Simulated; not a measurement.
# Ca2NiN2 (I4/mmm): one cell under locks on the spin, part 2 of 3

Aim: hold or release the moments of Ca2NiN2 (I4/mmm) in several ways at one fixed cell, and compare the energies. Cell and atoms stay fixed.

DFT PBE+U (U_eff = 7 eV on Ni d), plane waves, PAW.

### Step 4. Total moment locked at zero, no site moments, 0.00 μB per cell

Contents of input.yaml:

```yaml
crystal:
  lattice:
    - [-1.78603019, 1.78603019, 6.09726063]
    - [1.78603019, -1.78603019, 6.09726063]
    - [1.78603019, 1.78603019, -6.09726063]
  atoms:
    - { symbol: Ca, position: [0.34681, 0.34681, 0.0] }
    - { symbol: Ca, position: [0.65319, 0.65319, 0.0] }
    - { symbol: Ni, position: [0.0, 0.0, 0.0] }
    - { symbol: "N", position: [0.14331, 0.14331, 0.0] }
    - { symbol: "N", position: [0.85669, 0.85669, 0.0] }
basis:
  ecutwfc: 420
  ecutrho_ratio: 4
kpoints:
  mp_grid: { grid: [7, 7, 7] }
hamiltonian:
  xc: pbe
  hubbard: { sites: [{ site: 2, l: d, u_eff: 7.0 }] }
scf:
  occupations: { method: gaussian, width: 0.05 }
  lower_state_search: "off"
  max_iter: 150
output:
  forces: true
  stress: true
  eigenvalues: true
  populations: true
  hubbard: { sites: [{ site: 2, l: d }] }
magnetization:
  spin_polarized: true
  initial_magnetization: 0.0
  spin_locking: { lock_magnetization: hard }
```

The lock stays on to the end, so the result is a constrained state.

Run with:

```
dft run input.yaml --threads 4 --pin off --max-ram 6144MiB --backend cpu --events-out ev --progress --plain --runs-dir out
```

Log (excerpt; [...] marks lines left out):

```text
Warning: output.stress: scf.convergence.dr2_threshold = 1e-7 eV (the SCF's general default) is looser than the 5e-10 eV advised for a printed stress (1e-10 eV for each atom of the cell: 5). What an SCF threshold leaves in a stress goes as its square root, and in the free energy as the [...]
Warning: RAYON_NUM_THREADS=4 ignored (pool sized by the plan → 4); use --threads N
[...]
     2     Ni     17.7599     0.0000
     3      N      6.2946     0.0000
     4      N      6.2946     0.0000
  spilling = 0.016205 (of n_electrons = 48.000000)
--- Occupation matrices: 1 shell (run DFT+U table (all-electron-ortho-atomic); ε = 3.97e-3) ---
  Ni2 d_3D: site group D4h (4/mmm)
  Ni2 d_3D up     Tr n = 4.4035  λ = 0.810 0.810 0.818 0.980 0.986  [2× xz 0.50 Eg(1.00) | z2 1.00 A1g(1.00) | xy 1.00 B2g(1.00) | x2-y2 1.00 B1g(1.00)]
  Ni2 d_3D dn     Tr n = 4.4035  λ = 0.810 0.810 0.818 0.980 0.986  [2× xz 0.50 Eg(1.00) | z2 1.00 A1g(1.00) | xy 1.00 B2g(1.00) | x2-y2 1.00 B1g(1.00)]
  Tr n, λ and their labels are of the run-group-symmetrised matrices; stabiliser: 32 of 32 elements of G0×{1,Θ} (closed), max defect 3.1e-15 at τ = 8.4e-4
```

It took 2.7 s on 4 threads of Arm Neoverse V1, shared host; peak memory 0.52 GiB.

It ends with no gap, pressure -0.1 GPa, no moment over 0.05 μB in any sphere, largest force component 0.72 eV/Å, 16 symmetry operations imposed.

How the shells are filled (orbitals counted by the eigenvalues of the occupation matrices):

| shell | channel | electrons | over 0.8 | 0.2 to 0.8 | under 0.2 |
| --- | --- | --- | --- | --- | --- |
| Ni 3d (atom 3) | up | 4.40 | 5 | 0 | 0 |
| Ni 3d (atom 3) | down | 4.40 | 5 | 0 | 0 |

### Step 5. Total moment locked, 2.00 μB per cell

Changes to input.yaml since step 4:

```diff
@@ -8,3 +8,3 @@
     - { symbol: Ca, position: [0.65319, 0.65319, 0.0] }
-    - { symbol: Ni, position: [0.0, 0.0, 0.0] }
+    - { symbol: Ni, position: [0.0, 0.0, 0.0], spin: 2.0 }
     - { symbol: "N", position: [0.14331, 0.14331, 0.0] }
@@ -18,3 +18,21 @@
   xc: pbe
-  hubbard: { sites: [{ site: 2, l: d, u_eff: 7.0 }] }
+  hubbard:
+    sites:
+      - { site: 2, l: d, u_eff: 7.0, starting_ns: [{ spin: up, occupation_matrix: s2up }, { spin: down, occupation_matrix: s2down }] }
+    occupation_matrices:
+      s2up:
+        matrix:
+          - [0.97, 0.0, 0.0, 0.0, 0.0]
+          - [0.0, 0.97, 0.0, 0.0, 0.0]
+          - [0.0, 0.0, 0.97, 0.0, 0.0]
+          - [0.0, 0.0, 0.0, 0.97, 0.0]
+          - [0.0, 0.0, 0.0, 0.0, 0.97]
+      s2down:
+        matrix:
+          - [0.97, 0.0, 0.0, 0.0, 0.0]
+          - [0.0, 0.02, 0.0, 0.0, 0.0]
+          - [0.0, 0.0, 0.02, 0.0, 0.0]
+          - [0.0, 0.0, 0.0, 0.97, 0.0]
+          - [0.0, 0.0, 0.0, 0.0, 0.97]
+    ns_hold: { iters: 8 }
 scf:
@@ -31,3 +49,3 @@
   spin_polarized: true
-  initial_magnetization: 0.0
+  initial_magnetization: 2.0
   spin_locking: { lock_magnetization: hard }
```

The typed matrices put 0.97 on the chosen orbitals and 0.02 on the others, and are held for 8 cycles. The lock stays on to the end, so the result is a constrained state.

Run with:

```
dft run input.yaml --threads 4 --pin off --max-ram 6144MiB --backend cpu --events-out ev --progress --plain --runs-dir out
```

Log:

```text
Warning: output.stress: scf.convergence.dr2_threshold = 1e-7 eV (the SCF's general default) is looser than the 5e-10 eV advised for a printed stress (1e-10 eV for each atom of the cell: 5). What an SCF threshold leaves in a stress goes as its square root, and in the free energy as the threshold itself, and one threshold admits the most on a small cell: of the crystals measured, under no hybrid functional and no lock of the moments, on runs that ended without the residual-converged pass, on stresses that held no estimate of that error, the worst erred by over 100 MPa in a component at 1e-7 eV an atom and by under 5 at 1e-10. Set scf.convergence.dr2_threshold to 5e-10 eV or tighter. The threshold is an SCF's pass mark: one that does not reach it within its budget of iterations ends unconverged, or closes short of it on a stop that the run arms, and scf.convergence.dr2_threshold's page says what that costs each kind of run
Warning: RAYON_NUM_THREADS=4 ignored (pool sized by the plan → 4); use --threads N
basis.fft_grid_basis auto: the FFT boxes are laid along the combinations [[1, 0, 1], [0, 1, 1], [0, 0, 1]] of the cell's own vectors, 3.572, 3.572 and 6.600 Å long. The dense box has 24×24×45 points. Along the cell's own vectors, as sized, it would have 45×45×45, 3.52 times as many. Of the 16 symmetry operations that the crystal satisfies within crystal.symmetry.tolerance (time reversal apart; of a slab, those that keep its plane) the dense box along the cell's own vectors carries 16, and the one as laid loses 12 of those. basis.fft_grid_basis: typed keeps the cell's own vectors: state it where this run's energies or levels are differenced outside the engine with another run's, or held beside a run that keeps those vectors.
Ca: projections on atomic orbitals take those of the free atom [Ne] 3s2 3p6 4s2, of charge +0.00 (hamiltonian.pseudopotentials.projection_atoms); the dataset's partial waves leave at most 2.9e-7 of an orbital's norm unspanned inside its sphere
Ni: projections on atomic orbitals take those of the free atom [Ne] 3s2 3p6 3d8 4s2, of charge +0.00 (hamiltonian.pseudopotentials.projection_atoms); the dataset's partial waves leave at most 1.6e-6 of an orbital's norm unspanned inside its sphere
N: projections on atomic orbitals take those of the free atom [He] 2s2 2p3, of charge +0.00 (hamiltonian.pseudopotentials.projection_atoms); the dataset's partial waves leave at most 9.3e-9 of an orbital's norm unspanned inside its sphere
[... 10 set-up lines as earlier in the session ...]
Crystal: 5 atoms, lattice volume = 77.799 Å³
Basis set: ecut = 420 eV, 1501 PW (Γ), FFT grids on a1+a3, a2+a3, a3, exchange–correlation on 48×48×90 points (8 copies of the dense FFT grid, shifted against one another)
Bands: 30, of which v1, the nominal top of the filled ones, is band 24 counted from 1 (23 counted from 0)
[... 2 set-up lines as earlier in the session ...]
Magnetic group: BNS 139.531 (UNI 1191), of the structure as read, at distance tolerance 4.3e-5 Å
k-points: 40 of 343
[... 8 set-up lines as earlier in the session ...]
Starting moments: Σ|m| = 2 μB on 1 of 5 sites
[... 2 set-up lines as earlier in the session ...]
SCF iter   1: F=—  HF=-10243.530526 eV  |F-HF|=—  |Δ(HF+E_count)|=         —  Δρ=8.43e-2 (↑4.58e-2 ↓8.43e-2)  dr2=1.25e1  dr2_m=7.10e-1  M=2.000 μB ∫|m|=2.131 μB  β_m=0.30  ethr=3.10e-3  ⟨swp⟩=9.0  Hψ=12476  notcnv=0
preconditioner: auto → Resta (q_TF=auto, 2.517 Å⁻¹)  ε∞=4.3  [insulator: Δε(μ)=1.053 eV  Ē_g=13.895 eV  σ=0.050 eV  W_gap=1.00  n_scr=24 (ndim 8)  ℏωp=25.3 eV  f_vac=0.000  D(μ)=0.00/eV (n_scr^D=0)  ε∞_Penn≈4.3]
spin=Collinear: Resta preconditioning applied to the charge; magnetization (m = ρ↑ − ρ↓) channel mixes plain (no charge-response kernel on spin).
SCF iter   2: F=—  HF=-10241.718906 eV  |F-HF|=—  |Δ(HF+E_count)|=    1.81e0  Δρ=4.60e-2 (↑2.11e-2 ↓4.60e-2)  dr2=2.39e0  dr2_m=3.05e-1  M=2.000 μB ∫|m|=2.079 μB  β_m=0.37  ethr=3.10e-3  ⟨swp⟩=3.8  Hψ=5681  notcnv=0  defer=128
SCF iter   3: F=—  HF=-10241.327037 eV  |F-HF|=—  |Δ(HF+E_count)|=   3.92e-1  Δρ=2.52e-2 (↑1.36e-2 ↓2.52e-2)  dr2=8.34e-1  dr2_m=9.73e-2  M=2.000 μB ∫|m|=2.100 μB  β_m=0.45  ethr=3.10e-3  ⟨swp⟩=3.0  Hψ=4324  notcnv=0  defer=125
SCF iter   4: F=—  HF=-10241.257419 eV  |F-HF|=—  |Δ(HF+E_count)|=   6.96e-2  Δρ=1.14e-2 (↑4.15e-3 ↓1.14e-2)  dr2=1.29e-1  dr2_m=2.57e-2  M=2.000 μB ∫|m|=2.123 μB  β_m=0.72  ethr=1.74e-3  ⟨swp⟩=4.2  Hψ=4274  notcnv=0  defer=125
SCF iter   5: F=—  HF=-10241.260408 eV  |F-HF|=—  |Δ(HF+E_count)|=   2.99e-3  Δρ=5.14e-3 (↑1.64e-3 ↓5.14e-3)  dr2=3.06e-2  dr2_m=5.66e-3  M=2.000 μB ∫|m|=2.152 μB  β_m=0.65  ethr=2.69e-4  ⟨swp⟩=3.0  Hψ=4119  notcnv=0  defer=128
SCF iter   6: F=—  HF=-10241.259187 eV  |F-HF|=—  |Δ(HF+E_count)|=   1.22e-3  Δρ=2.85e-3 (↑7.00e-4 ↓2.85e-3)  dr2=6.78e-3  dr2_m=1.63e-3  M=2.000 μB ∫|m|=2.156 μB  β_m=0.83  ethr=6.37e-5  ⟨swp⟩=1.4  Hψ=2411  notcnv=0  defer=128
SCF iter   7: F=—  HF=-10241.259684 eV  |F-HF|=—  |Δ(HF+E_count)|=   4.97e-4  Δρ=1.55e-3 (↑5.46e-4 ↓1.55e-3)  dr2=3.18e-3  dr2_m=4.19e-4  M=2.000 μB ∫|m|=2.157 μB  β_m=0.82  ethr=1.41e-5  ⟨swp⟩=2.0  Hψ=2950  notcnv=0  defer=128
SCF iter   8: F=—  HF=-10241.259450 eV  |F-HF|=—  |Δ(HF+E_count)|=   2.34e-4  Δρ=4.00e-4 (↑1.18e-4 ↓4.00e-4)  dr2=1.74e-4  dr2_m=3.19e-5  M=2.000 μB ∫|m|=2.158 μB  β_m=0.87  ethr=6.62e-6  ⟨swp⟩=2.0  Hψ=3197  notcnv=0  defer=128
SCF iter   9: F=—  HF=-10241.259438 eV  |F-HF|=—  |Δ(HF+E_count)|=   1.18e-5  Δρ=6.87e-5 (↑2.52e-5 ↓6.87e-5)  dr2=6.39e-6  dr2_m=7.51e-7  M=2.000 μB ∫|m|=2.158 μB  β_m=0.87  ethr=3.62e-7  ⟨swp⟩=1.9  Hψ=2557  notcnv=0  defer=128
Mixer restart at iter 9: flushing history
[... 2 lines left out ...]
SCF iter  12: F=—  HF=-10241.364815 eV  |F-HF|=—  |Δ(HF+E_count)|=   3.62e-1  Δρ=1.61e-3 (↑8.40e-4 ↓1.61e-3)  dr2=1.47e-3  dr2_m=9.70e-4  M=2.000 μB ∫|m|=2.159 μB  β_m=0.23  ethr=1.33e-8  ⟨swp⟩=3.6  Hψ=6969  notcnv=0  defer=129
SCF iter  13: F=—  HF=-10241.509811 eV  |F-HF|=—  |Δ(HF+E_count)|=   1.45e-1  Δρ=4.73e-3 (↑9.41e-4 ↓4.73e-3)  dr2=2.08e-2  dr2_m=2.76e-3  M=2.000 μB ∫|m|=2.165 μB  β_m=0.32  ethr=1.33e-8  ⟨swp⟩=4.0  Hψ=6699  notcnv=0  defer=129
SCF iter  14: F=—  HF=-10241.714664 eV  |F-HF|=—  |Δ(HF+E_count)|=   2.05e-1  Δρ=3.80e-3 (↑2.02e-3 ↓3.80e-3)  dr2=7.08e-3  dr2_m=5.42e-3  M=2.000 μB ∫|m|=2.179 μB  β_m=0.52  ethr=1.33e-8  ⟨swp⟩=4.6  Hψ=8722  notcnv=0  defer=127
SCF iter  15: F=—  HF=-10241.802762 eV  |F-HF|=—  |Δ(HF+E_count)|=   8.81e-2  Δρ=2.88e-3 (↑1.16e-3 ↓2.88e-3)  dr2=3.87e-3  dr2_m=2.68e-3  M=2.000 μB ∫|m|=2.199 μB  β_m=0.76  ethr=1.33e-8  ⟨swp⟩=4.9  Hψ=8620  notcnv=0  defer=126
SCF iter  16: F=—  HF=-10241.804904 eV  |F-HF|=—  |Δ(HF+E_count)|=   2.14e-3  Δρ=2.13e-3 (↑6.94e-4 ↓2.13e-3)  dr2=5.18e-3  dr2_m=4.09e-4  M=2.000 μB ∫|m|=2.206 μB  β_m=0.78  ethr=1.33e-8  ⟨swp⟩=4.2  Hψ=7373  notcnv=0  defer=127
SCF iter  17: F=—  HF=-10241.804451 eV  |F-HF|=—  |Δ(HF+E_count)|=   4.54e-4  Δρ=5.12e-4 (↑1.52e-4 ↓5.12e-4)  dr2=3.05e-4  dr2_m=2.66e-5  M=2.000 μB ∫|m|=2.205 μB  β_m=0.83  ethr=1.33e-8  ⟨swp⟩=3.0  Hψ=5735  notcnv=0  defer=127
SCF iter  18: F=—  HF=-10241.804430 eV  |F-HF|=—  |Δ(HF+E_count)|=   2.02e-5  Δρ=7.09e-5 (↑7.09e-5 ↓4.33e-5)  dr2=8.37e-6  dr2_m=4.55e-7  M=2.000 μB ∫|m|=2.204 μB  β_m=0.90  ethr=1.33e-8  ⟨swp⟩=2.8  Hψ=4410  notcnv=0  defer=127
SCF iter  19: F=—  HF=-10241.804432 eV  |F-HF|=—  |Δ(HF+E_count)|=   1.07e-6  Δρ=2.97e-5 (↑1.67e-5 ↓2.97e-5)  dr2=1.97e-6  dr2_m=4.16e-8  M=2.000 μB ∫|m|=2.204 μB  β_m=0.91  ethr=1.33e-8  ⟨swp⟩=2.0  Hψ=3235  notcnv=0  defer=127
SCF iter  20: F=—  HF=-10241.804432 eV  |F-HF|=—  |Δ(HF+E_count)|=   1.19e-7  Δρ=1.05e-5 (↑7.46e-6 ↓1.05e-5)  dr2=3.06e-7  dr2_m=5.79e-9  M=2.000 μB ∫|m|=2.204 μB  β_m=0.93  ethr=4.11e-9  ⟨swp⟩=1.9  Hψ=2765  notcnv=0  defer=127
SCF iter  21: F=-10241.804432 eV  HF=-10241.804432 eV  |F-HF|=8.70e-9  |Δ(HF+E_count)|=   3.86e-8  Δρ=3.15e-6 (↑2.05e-6 ↓3.15e-6)  dr2=2.98e-8  dr2_m=4.59e-10  M=2.000 μB ∫|m|=2.204 μB  ethr=2.08e-10  ⟨swp⟩=10.2  Hψ=11991  notcnv=0
SCF 1 converged in 21 iterations: F = -10241.804432 eV  dr2 = 2.98e-8
SCF converged after 21 iterations
Stability checked in part: among states of this total moment the steps that led to this state did not find it unstable. No probe was made; neither looks for a lower state of another moment (fixed_total_moment; see scf.lower_state_search)
Magnetization: 2.0000 μB (25.0000 up, 23.0000 down)
Absolute magnetization: 2.2037 μB (∫|ρ↑−ρ↓|, with the PAW one-centre terms)
Spin contamination: 0.0110 ħ² per cell (⟨S²⟩ above its minimum at these occupations)
Per-site moments (μB) at R_I (Å): [(0.023611347324031823, 1.0236538440191254), (0.0236113473240316, 1.0236538440191243), (1.2230686114714397, 0.7208836972303726), (0.19966756946645775, 0.7208836972303726), (0.19966756946645794, 0.7208836972303732)]
Free energy (F): -10241.804432 eV
Harris-Foulkes:  -10241.804432 eV  (|F-HF|=8.70e-9)
Internal energy: -10241.804432 eV  (E = F + TS)
E sigma→0 (E₀):  -10241.804432 eV
Fermi energy:    9.352562 (↑ 9.721948, ↓ 9.093721) eV
--- Per-component energies (eV) ---
  E_band       = -685.570951
  E_kinetic    = 1095.463013
  E_local      = -6695.085098  (includes V_loc(G=0)·N_el)
  E_nonlocal   = 850.551919
  E_hartree    = 2687.751898
  E_xc         = -480.552862
  E_vxc        = -605.798116  (∫ρ·V_xc dr)
  E_hubbard    = 2.537780  (on-site DFT+U / exact-exchange correction)
  E_vhub       = -24.593357  (the Hubbard potential's part of the band-sum identity)
  E_paw        = -3595.219666  (= ΣΔE_a)
  E_vpaw       = -681.619454  (= ΣTr[D̂ρ^β])
  E_aug_tail   = 0.000699  (compensation charges beyond the density's cutoff)
  E_ewald      = -4107.252116
  E_smearing   = -0.000000  (= −TS)
  E_closure    = -0.000000  (closes the sum)
  Σ components = -10241.804432   (vs F -10241.804432, Δ=0.00e0)
--- Specified on-site occupations, and those of the state reported ---
  electrons in the specified blocks: 7.8000 specified, 8.4768 found
  site 2 (l=d) ↓: largest change of an orbital's occupation 0.3597; electrons 2.9500 specified, 3.6067 found; spectral distance 0.5191
  site 2 (l=d) ↑: largest change of an orbital's occupation 0.0761; electrons 4.8500 specified, 4.8701 found; spectral distance 0.0901
--- Forces (eV/Å), atoms counted from 1 ---
  atom   1  Ca     0.00000000    -0.00000000    -0.25314426
  atom   2  Ca    -0.00000000     0.00000000     0.25314426
  atom   3  Ni    -0.00000000     0.00000000     0.00000000
  atom   4  N      0.00000000     0.00000000     0.96816789
  atom   5  N     -0.00000000     0.00000000    -0.96816789
  max |Σ_I F_I| component: 8.67e-19 eV/Å
--- Stress (GPa, compression-positive) ---
        0.087419      -0.000000       0.000000
       -0.000000       0.087419       0.000000
        0.000000       0.000000       7.011735
  P = ⅓ Tr σ = 2.3955 GPa (23.955 kbar)
--- Band table (eV; the first three rows and the last of 80) ---
  k-point 0 ↑: bands = ["-95.4507", "-56.7870", "-55.3201", "-55.3201", "-30.5477", "-30.4924", "-11.8509", "-11.5649", "-11.5078", "-11.5078", "-11.4087", "-11.4087", "-4.8695", "-3.7680", "1.9547", "1.9547", "2.6691", "3.2942", "3.7057", "5.4386", "7.4269", "8.0008", "8.0008", "8.7325", "8.7325", "10.9646", "11.3950", "12.6615", "13.9135", "14.1478"]
  k-point 1 ↑: bands = ["-95.4507", "-56.7870", "-55.3203", "-55.3203", "-30.5362", "-30.4909", "-11.8366", "-11.6434", "-11.5500", "-11.4848", "-11.4725", "-11.4396", "-4.6873", "-3.6165", "1.8892", "1.9180", "2.7694", "3.3752", "3.6489", "5.6574", "7.0998", "7.3441", "7.6772", "8.1081", "8.3057", "11.0839", "12.4115", "13.3496", "13.7876", "14.2216"]
  k-point 2 ↑: bands = ["-95.4507", "-56.7869", "-55.3207", "-55.3207", "-30.5111", "-30.4869", "-11.8117", "-11.6935", "-11.6444", "-11.5953", "-11.5086", "-11.4848", "-4.4823", "-3.4806", "1.7873", "1.8440", "3.0073", "3.5077", "3.5958", "6.0993", "6.5582", "7.1564", "7.2285", "7.8089", "7.8462", "11.1573", "12.9163", "13.1064", "13.4928", "14.5320"]
  k-point 39 ↓: bands = ["-93.7963", "-54.6693", "-53.9749", "-53.9747", "-30.5120", "-30.4725", "-11.7560", "-11.6676", "-11.4966", "-11.4681", "-11.4216", "-11.3704", "-4.2198", "-3.4874", "3.7581", "4.1594", "4.5960", "5.3979", "6.5901", "6.9510", "7.0090", "7.9004", "8.1915", "10.5922", "10.7689", "12.0290", "12.4196", "13.2928", "13.3264", "13.7858"]
Occupation matrices written to <dir>
--- Löwdin populations: 5 sites ---
  site symbol       q [e]    m [muB]
     0     Ca      8.4401     0.0029
     1     Ca      8.4401     0.0029
     2     Ni     17.4286     1.2216
     3      N      6.4518     0.3691
     4      N      6.4518     0.3691
  spilling = 0.016408 (of n_electrons = 48.000000)
--- Occupation matrices: 1 shell (run DFT+U table (all-electron-ortho-atomic); ε = 2.69e-3) ---
  Ni2 d_3D: site group D4h (4/mmm)
  Ni2 d_3D up     Tr n = 4.8701  λ = 0.894 0.992 0.995 0.995 0.995  [z2 1.00 A1g(1.00) | xy 1.00 B2g(1.00) | 3× xz 0.33 Eg(0.67)]
  Ni2 d_3D dn     Tr n = 3.6067  λ = 0.380 0.380 0.870 0.986 0.991  [2× xz 0.50 Eg(1.00) | z2 1.00 A1g(1.00) | xy 1.00 B2g(1.00) | x2-y2 1.00 B1g(1.00)]
  specified occupation → Ni2 d_3D up: matrix, ‖Δ‖_F = 0.0901, Tr Δ = -0.0201, displaced = 0.0862, d_λ = 0.0901; orbital distance = 0.0000
  specified occupation → Ni2 d_3D dn: matrix, ‖Δ‖_F = 0.5191, Tr Δ = -0.6567, displaced = 0.4284, d_λ = 0.5191; orbital distance = 0.0000
  Tr n, λ and their labels are of the run-group-symmetrised matrices; stabiliser: 16 of 32 elements of G0×{1,Θ} (closed), max defect 3.1e-15 at τ = 5.7e-4
```

Run time: 7.6 s. Hardware: 4 threads of Arm Neoverse V1, shared host; peak memory 0.54 GiB.

End state: a gap on the mesh of 0.76 eV, pressure 2.4 GPa, moments in spheres Ni 1.22; N 0.20 μB, largest force component 0.97 eV/Å, 16 symmetry operations imposed.

How the shells are filled (orbitals counted by the eigenvalues of the occupation matrices):

| shell | channel | electrons | over 0.8 | 0.2 to 0.8 | under 0.2 |
| --- | --- | --- | --- | --- | --- |
| Ni 3d (atom 3) | up | 4.87 | 5 | 0 | 0 |
| Ni 3d (atom 3) | down | 3.61 | 3 | 2 | 0 |

(Continued in part 3 of 3.)
